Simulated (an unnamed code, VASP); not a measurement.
# Cross-check of Al35WN36 (W_Al) between VASP and the unnamed code, part 2 of 2

Aim: how closely do two programs agree when they are given the same cell, functional and k mesh? Of the first pair: The structure shown is the start of the unnamed-code relaxation below; VASP solves that cell, so the two are compared at the walk's first step.

VASP 6.6.1 and the unnamed code.

So far: Set-up; the unnamed code: relaxation, r2SCAN.

## 3. VASP: single point, r2SCAN, start cell, pair 1

Level of this step: r2SCAN, spin-polarised from a ferromagnetic start; plane waves and PAW (Al, N, W) (VASP).

The same cell, functional and mesh now go to VASP, with its own data sets.

Lines of VASP's logs that name or quote its potential files are left out.

Contents of INCAR:

```
SYSTEM = Al35WN36
PREC = Accurate
ENCUT = 580
EDIFF = 1E-06
NELM = 200
ISMEAR = 0
SIGMA = 0.01
LREAL = Auto
ALGO = Normal
METAGGA = R2SCAN
LASPH = .TRUE.
NBANDS = 200
ISPIN = 2
MAGMOM = 0 0.01 0 0 0 0 0 0 0 0 0 0 -0 0.01 0 0 0 0 -0 0 0 0.01 0 0 -0 0 0 0 0 0 0 -0 0 -0 0 0.03 -0 -0 0.02 0.05 0 0 -0 0 0 0 0 0.01 0 0 0.02 0.06 -0 0 0.04 0.08 0 0 0 0.01 0 0 0 -0 0 0 -0 0 0 0 0 0.97
LMAXMIX = 4
LORBIT = 11
LWAVE = .FALSE.
LCHARG = .FALSE.
ISIF = 2
ISYM = 0
NUPDOWN = 3
GGA_COMPAT = .FALSE.
LMIXTAU = .TRUE.
NCORE = 2
```

Contents of POSCAR:

```
Al35WN36
1.0
    9.3195655359      0.0000000860      0.0000000000
   -4.6597828424      8.0709804634      0.0000000000
    0.0000000000      0.0000000000      9.9564777190
Al N W
35 36 1
Direct
    0.2198309868      0.1138997902      0.2468534626
    0.1138684588      0.2261072243      0.5034382782
    0.2175172355      0.1052761787      0.7493845927
    0.1049491745      0.2195344170      0.9992371078
    0.2268242715      0.4502947315      0.2490868829
    0.1077894683      0.5505207219      0.4967741745
    0.2254878011      0.4491521194      0.7464509247
    0.1136919198      0.5577421493      0.0040892253
    0.2248484721      0.7839434142      0.2493641898
    0.1112037908      0.8871529330      0.4948655678
    0.2234351677      0.7734917720      0.7514129204
    0.1143886492      0.8948600511      0.9982920949
    0.5560719732      0.1166780116      0.2490089437
    0.4489869918      0.2239970682      0.5029845033
    0.5546893562      0.1081989922      0.7539995781
    0.4468023371      0.2184547428      0.9999604560
    0.5543507153      0.4490399858      0.2503712729
    0.5604698543      0.4449420945      0.7471551898
    0.4461386031      0.5514104491      0.9983779686
    0.5591391779      0.7799175057      0.2536850954
    0.4500974809      0.8939045255      0.4997465108
    0.5506657506      0.7786213808      0.7497821228
    0.4466127609      0.8945963869      0.0014460215
    0.8898786993      0.1063441954      0.2490382714
    0.7767638165      0.2194456970      0.4951261017
    0.8921073201      0.1091910614      0.7468632191
    0.7725775726      0.2215056698      0.9975181264
    0.8927629701      0.4485301308      0.2529649612
    0.7821982558      0.5578392803      0.4960839706
    0.8860941636      0.4388826041      0.7473900118
    0.7803978083      0.5585186277      0.9953221691
    0.8892751053      0.7797291732      0.2543358275
    0.7826706889      0.8911987788      0.5026792749
    0.8928661632      0.7831716298      0.7474417369
    0.7747962463      0.8888563126      0.0037867087
    0.2160824042      0.1087553099      0.4403790300
    0.1131100470      0.2274926818      0.1878270662
    0.2190234026      0.1134683680      0.9382122136
    0.1082030947      0.2192799250      0.6946079924
    0.2201976463      0.4422187611      0.4357901582
    0.1086420232      0.5574196358      0.1868204854
    0.2224804533      0.4393743730      0.9391769121
    0.1159155046      0.5545735131      0.6902674012
    0.2279800187      0.7789684300      0.4413663269
    0.1067359503      0.8902246788      0.1917263367
    0.2219842404      0.7776044075      0.9454162672
    0.1064852193      0.8891279100      0.6880635093
    0.5596694521      0.1098229584      0.4383261956
    0.4424646211      0.2226560912      0.1858302757
    0.5513231234      0.1119747417      0.9427790896
    0.4419304633      0.2161853780      0.6893743143
    0.5544433880      0.4489105095      0.4388792024
    0.4384982560      0.5533891431      0.1915880348
    0.5596572479      0.4441770078      0.9373234454
    0.4506275570      0.5583889072      0.6902012131
    0.5611532555      0.7828685722      0.4402369115
    0.4406430112      0.8863158565      0.1864833179
    0.5595075581      0.7763785305      0.9381679208
    0.4409286112      0.8853494312      0.6866147038
    0.8934956747      0.1162900750      0.4383911784
    0.7780227510      0.2190752339      0.1864216495
    0.8948123421      0.1150627148      0.9415402981
    0.7747704806      0.2171406487      0.6875593150
    0.8904052531      0.4457375333      0.4355550349
    0.7804636296      0.5556192278      0.1860342635
    0.8828335806      0.4403367026      0.9407179190
    0.7751542996      0.5520397371      0.6944529175
    0.8843328131      0.7774601800      0.4375327423
    0.7780702932      0.8850419061      0.1937437168
    0.8873691901      0.7719783181      0.9416020670
    0.7767029596      0.8903423773      0.6858171326
    0.4500128170      0.5567396652      0.4979888611
```

Contents of KPOINTS:

```
Points of the shifted mesh
1
Reciprocal
 0.2500000000  0.2500000000  0.2500000000 1
```

The projector-augmented-wave data sets are Al, N and W (PBE family, release 64).

The run is started by

```bash
> mpirun -np 8 vasp_std
```

Numbers of over 12 decimals in the logs are rounded to 6 here.

The log of the run:

```text
[banner, memory and clock lines left out]
running    8 mpi-ranks, on    1 nodes
[...]
|                                                                             |
|               ----> ADVICE to this user running VASP <----                  |
|                                                                             |
|     You enforced a specific xc type in the INCAR file but a different       |
|     [... a line on the potential file left out ...]
|     I HOPE YOU KNOW WHAT YOU ARE DOING!                                     |
|                                                                             |

 LDA part: xc-table for (None), standard interpolation
 POSCAR, INCAR and KPOINTS ok, starting setup
[...]
entering main loop
       N       E                     dE             d eps       ncg     rms          rms(c)
DAV:   1     0.114956905339E+04    0.11496E+04   -0.14957E+05   800   0.149E+03
DAV:   2    -0.730619536418E+03   -0.18802E+04   -0.17992E+04  1000   0.303E+02
DAV:   3    -0.881304264398E+03   -0.15068E+03   -0.14888E+03   992   0.923E+01
DAV:   4    -0.884296900536E+03   -0.29926E+01   -0.29697E+01   960   0.145E+01
[...]
DAV:  22    -0.727364888614E+03    0.20832E-05   -0.16352E-06   592   0.392E-03    0.172E-03
DAV:  23    -0.727364890272E+03   -0.16580E-05   -0.71835E-07   568   0.254E-03    0.103E-03
DAV:  24    -0.727364890534E+03   -0.26202E-06   -0.23899E-07   480   0.168E-03
   1 F= -.72736489E+03 E0= -.72736489E+03  d E =-.844070E-12  mag=     3.0000
```

Hardware: 8 MPI ranks of Intel Xeon Platinum 8488C (Sapphire Rapids), shared host.

OUTCAR, selected parts (step 3):

```text
  FREE ENERGIE OF THE ION-ELECTRON SYSTEM (eV)
  ---------------------------------------------------
  free  energy   TOTEN  =      -727.3648905336 eV

  energy  without entropy=     -727.3648905336  energy(sigma->0) =     -727.36489053

 magnetization (x)
# of ion       s       p       d       tot
------------------------------------------
    1        0.000   0.000   0.000   0.000
    2        0.004   0.014   0.000   0.018
    3        0.000   0.000   0.000   0.001
    4        0.000   0.000   0.000   0.001
    5        0.004   0.004   0.000   0.008
    6        0.006   0.007   0.000   0.013
    7        0.003   0.007   0.000   0.010
    8        0.000   0.000   0.000   0.001
    9       -0.000   0.000   0.000   0.000
   10        0.001   0.001   0.000   0.002
   11        0.000   0.000   0.000   0.000
   12        0.000   0.000   0.000   0.001
   13       -0.000  -0.000   0.000  -0.000
[...]
--------------------------------------------------
tot          0.120   0.356   1.742   2.218
```

The cell holds one magnetic atom, so no antiferromagnetic order fits into it.

## 4. Differences

Known differences besides the potentials themselves: VASP starts from the moments at which the unnamed code ended; VASP keeps PBE cores, the unnamed code makes them for the functional; fixed occupations in the unnamed code, narrow Gaussian smearing in VASP; the data sets hold 299 valence electrons in the unnamed code (on its PAW soft_1 files) and 291 in VASP; the cutoff is 500 eV in the unnamed code and 580 eV in VASP (PREC = Accurate, projectors in real space). Total energies have different zeros and are not compared.

Forces on 7 of the 72 atoms, those with the largest forces and the largest differences (eV/Å; atoms numbered as in POSCAR):

```csv
atom,"unnamed code x, y, z","VASP x, y, z"
Al16,"-1.897, 1.337, -0.423","-1.908, 1.344, -0.434"
N40,"-2.690, -0.972, -0.418","-2.853, -1.067, -0.477"
N52,"6.353, -3.531, -2.210","6.677, -3.727, -2.333"
N55,"-0.504, 0.159, 3.695","-0.502, 0.149, 3.935"
N56,"0.039, 3.879, -0.786","0.035, 4.102, -0.852"
N62,"-1.947, -1.416, -0.573","-1.963, -1.425, -0.577"
W72,"-3.586, -0.078, 0.799","-3.742, -0.015, 0.823"
```

The forces differ by 40 meV/Å r.m.s., which is 3.8 % of the r.m.s. force of 1.055 eV/Å (both taken over all components). Moments aren't recorded for both runs of this pair, so they may hold unlike magnetic states.

## 5. The unnamed code: relaxation, r2SCAN

This run makes the geometry at which the two programs are then compared.

The structure compared here is the end of the unnamed-code relaxation.

This is the run of step 2 again, met here at its other cell.

## 6. VASP: single point, r2SCAN, relaxed atoms in a fixed cell, pair 2

The same cell, functional and mesh now go to VASP, with its own data sets.

INCAR is that of step 3.

Contents of POSCAR:

```
Al35WN36
1.0
    9.3195655372      0.0000000854      0.0000000000
   -4.6597828426      8.0709804647      0.0000000000
    0.0000000000      0.0000000000      9.9564777200
Al N W
35 36 1
Direct
    0.2223727784      0.1107280326      0.2478513372
    0.1162834929      0.2239932544      0.5010863785
    0.2223956678      0.1110134513      0.7496524610
    0.1101991280      0.2207620554      0.9986257164
    0.2178347908      0.4435753985      0.2418122304
    0.1072733386      0.5581756701      0.4989517705
    0.2199657225      0.4421628235      0.7526788538
    0.1105227052      0.5568772637      0.9979153538
    0.2225846585      0.7785295385      0.2489498048
    0.1117398821      0.8895653782      0.4985582027
    0.2231694422      0.7785116776      0.7487520946
    0.1114030902      0.8889183992      0.9986838429
    0.5555471906      0.1113710823      0.2508940728
    0.4415236364      0.2240529644      0.5009211948
    0.5565147538      0.1112554626      0.7492988928
    0.4443584522      0.2208248595      0.9985299331
    0.5595980685      0.4435496756      0.2418352022
    0.5559105608      0.4423253244      0.7524877337
    0.4450620898      0.5563968499      0.9996639425
    0.5573884448      0.7805181326      0.2498300329
    0.4460418355      0.8919475575      0.4993377891
    0.5584974569      0.7830232913      0.7523105674
    0.4446262791      0.8897801144      0.0000472393
    0.8897495784      0.1113790357      0.2509830683
    0.7779765980      0.2219117104      0.4984987362
    0.8884382832      0.1111859644      0.7494270918
    0.7779890867      0.2222407656      0.9997884419
    0.8893733793      0.4449370725      0.2485043094
    0.7843212742      0.5582113734      0.4988964064
    0.8887873573      0.4438562640      0.7484813191
    0.7800815266      0.5568990948      0.9978579382
    0.8899924635      0.7785682824      0.2489415846
    0.7801713184      0.8921974020      0.4992837409
    0.8892479462      0.7785311133      0.7487219751
    0.7790310731      0.8897787354      0.0000630556
    0.2208124689      0.1080755931      0.4371352273
    0.1107501360      0.2208217623      0.1881099186
    0.2221630939      0.1110604733      0.9396433426
    0.1101789520      0.2211934529      0.6924497497
    0.2024763952      0.4397048832      0.4303834573
    0.1103338464      0.5574084915      0.1870417513
    0.2215150549      0.4446051484      0.9426756839
    0.1121177482      0.5553289546      0.6894789856
    0.2227069662      0.7789196424      0.4398241234
    0.1116165993      0.8887057927      0.1886872309
    0.2227616237      0.7787009918      0.9388533168
    0.1115879656      0.8887531931      0.6892576362
    0.5547043800      0.1129893379      0.4410161553
    0.4444817376      0.2207806389      0.1879308556
    0.5562999925      0.1113074489      0.9397187015
    0.4452134405      0.2213648178      0.6921721842
    0.5704383088      0.4399827676      0.4302431929
    0.4447690425      0.5551919789      0.1929496150
    0.5563387337      0.4446931575      0.9424858691
    0.4463621553      0.5588008908      0.7036107862
    0.5621931256      0.7897785398      0.4382953567
    0.4445105901      0.8893039915      0.1899107788
    0.5563365070      0.7793048120      0.9425040187
    0.4452476725      0.8893345150      0.6902054287
    0.8918511637      0.1130415905      0.4409740205
    0.7783216608      0.2222649505      0.1905021120
    0.8882508928      0.1112829873      0.9398259593
    0.7782882480      0.2222884240      0.6894371284
    0.8890074459      0.4447948134      0.4389151310
    0.7814182311      0.5574757963      0.1869525503
    0.8887730766      0.4442989453      0.9384280015
    0.7774653357      0.5553465055      0.6894789160
    0.8897343457      0.7789780550      0.4398414189
    0.7793762080      0.8893511858      0.1898545403
    0.8893553284      0.7787291714      0.9388500902
    0.7784770704      0.8893662520      0.6902198211
    0.4321725328      0.5318538406      0.5011475247
```

KPOINTS is that of step 3.

The run is started by

```bash
> mpirun -np 8 vasp_std
```

The log of the run:

```text
[banner, memory and clock lines left out]
running    8 mpi-ranks, on    1 nodes
[...]
[... a notice as in an earlier step ...]

 LDA part: xc-table for (None), standard interpolation
 POSCAR, INCAR and KPOINTS ok, starting setup
[...]
entering main loop
       N       E                     dE             d eps       ncg     rms          rms(c)
DAV:   1     0.114393654929E+04    0.11439E+04   -0.14954E+05   800   0.149E+03
DAV:   2    -0.736844591122E+03   -0.18808E+04   -0.18001E+04  1008   0.303E+02
DAV:   3    -0.884817880470E+03   -0.14797E+03   -0.14637E+03   992   0.911E+01
DAV:   4    -0.887740138761E+03   -0.29223E+01   -0.28993E+01   960   0.143E+01
[...]
DAV:  20    -0.730998147585E+03   -0.12533E-04   -0.78269E-06   864   0.104E-02    0.282E-03
DAV:  21    -0.730998150278E+03   -0.26931E-05   -0.63712E-07   576   0.271E-03    0.158E-03
DAV:  22    -0.730998151225E+03   -0.94687E-06   -0.23755E-07   496   0.163E-03
   1 F= -.73099815E+03 E0= -.73099815E+03  d E =-.146528E-13  mag=     3.0000
```

OUTCAR, selected parts (step 6):

```text
  FREE ENERGIE OF THE ION-ELECTRON SYSTEM (eV)
  ---------------------------------------------------
  free  energy   TOTEN  =      -730.9981512252 eV

  energy  without entropy=     -730.9981512252  energy(sigma->0) =     -730.99815123

 magnetization (x)
# of ion       s       p       d       tot
------------------------------------------
    1        0.000   0.000   0.000   0.000
    2        0.001   0.011   0.000   0.012
    3        0.000  -0.000   0.000   0.000
    4        0.000   0.000   0.000   0.000
    5        0.003   0.003   0.000   0.006
    6        0.003   0.005   0.000   0.008
    7        0.000   0.002   0.000   0.002
    8        0.000   0.000   0.000   0.001
    9       -0.000   0.000   0.000   0.000
   10        0.001   0.001   0.000   0.002
   11        0.000   0.000   0.000   0.000
   12        0.000   0.000   0.000   0.000
   13        0.000  -0.000   0.000  -0.000
[...]
--------------------------------------------------
tot          0.113   0.395   1.918   2.425
```

The run ends at a pressure of 1.87 GPa, with forces up to 0.098 eV/Å.

## 7. Comparison

What differs besides the data sets and the points named for the pairs above, as far as they apply: the data sets hold 299 valence electrons in the unnamed code (on its PAW soft_1 files) and 291 in VASP; site moments are counted in spheres of each program's own size. Total energies have different zeros and are not compared.

Compared:

```csv
quantity,unnamed code,VASP,difference
"total moment, fixed by the input (μB)",3.00,3.00,0.00
moment on W72 (μB),0.97,2.03,-1.06
moment on N56 (μB),0.08,0.08,+0.01
moment on N52 (μB),0.06,0.05,+0.01
moment on N40 (μB),0.05,0.04,+0.01
```

The largest component of a force difference here is 88 meV/Å. The total moments and the pattern agree; the site moments differ because the programs count them in spheres of different size.

## 8. Summary of results

| Quantity | Value |
| --- | --- |
| r.m.s. force difference (single point, r2SCAN, start cell, pair 1) | 3.8 % of the r.m.s. force |
| r.m.s. force difference (single point, r2SCAN, relaxed atoms in a fixed cell, pair 2) | 13 meV/Å |

The r.m.s. force difference is 3.8 % of the r.m.s. force (single point, r2SCAN, start cell, pair 1), beyond the 3 % picked in this series as the mark of a large difference. The data sets hold unlike numbers of valence electrons (299 in the unnamed code and 291 in VASP), so part of the differences may come from the potentials. What causes the difference of the single point, r2SCAN, start cell, pair 1 pair stays open here. What causes the difference of the single point, r2SCAN, relaxed atoms in a fixed cell, pair 2 pair stays open here. Such differences can come from data sets, numerical settings and the points named under the comparisons, not from the functional's error against experiment.

[Lines on the potential files, build, host, timing and source positions are cut from VASP's logs without a mark.]

[Logs are printed without paths, hosts, clocks, repeated set-up lines and the standing remarks that a program may print on its own settings, such as how far it seeks lower states.]

[Hosts, paths, dates, database ids (printed as entryN), source tags and the programs' standing remarks are cut or masked in the printed files.]

[VASP runs that did not converge can be left out without a line of their own.]
